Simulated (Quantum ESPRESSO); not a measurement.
A run of Quantum ESPRESSO 7.5 is set up as follows.

Contents of pw.in:

```
&CONTROL
  calculation = 'scf'
  prefix = 'pwscf'
  outdir = './tmp'
  pseudo_dir = './pseudo'
  tprnfor = .true.
  tstress = .true.
  disk_io = 'nowf'
/
&SYSTEM
  ibrav = 0
  nat = 2
  ntyp = 2
  ecutwfc = 55
  ecutrho = 440
  nbnd = 29
  occupations = 'smearing'
  smearing = 'fd'
  degauss = 0.00367493
  nspin = 2
  starting_magnetization(1) = 0
  starting_magnetization(2) = 0.1522
/
&ELECTRONS
  conv_thr = 4d-10
  electron_maxstep = 120
  mixing_beta = 0.3
/
ATOMIC_SPECIES
Tl   204.3800 Tl_pbe_v1.2.uspp.F.UPF
Tm   168.9342 Tm.paw.z_23.atompaw.wentzcovitch.v1.2.upf
CELL_PARAMETERS angstrom
   3.7110000000    0.0000000000    0.0000000000
   0.0000000000    3.7110000000    0.0000000000
   0.0000000000    0.0000000000    3.7110000000
ATOMIC_POSITIONS crystal
Tl     0.0000000000    0.0000000000    0.0000000000
Tm     0.5000000000    0.5000000000    0.5000000000
K_POINTS automatic
7 7 7 0 0 0
```

Potentials or basis: SSSP 1.3 efficiency PBE.

Command:

```sh
$ OMP_NUM_THREADS=1 pw.x -in pw.in > pw.out
```

Q: Predict the absolute moment.

A: 1.27 μB per cell.

Q: Predict the net moment.

A: 1.25 μB per cell.

Caveat: the magnetic or orbital state may not be the lowest. The state reached can hang on the start; a lower one may exist.

Run time: the PBE single point behind this (2 atoms in its input) took 2.5 min on one thread of Arm Neoverse V1. The host was shared, so the time is rough.
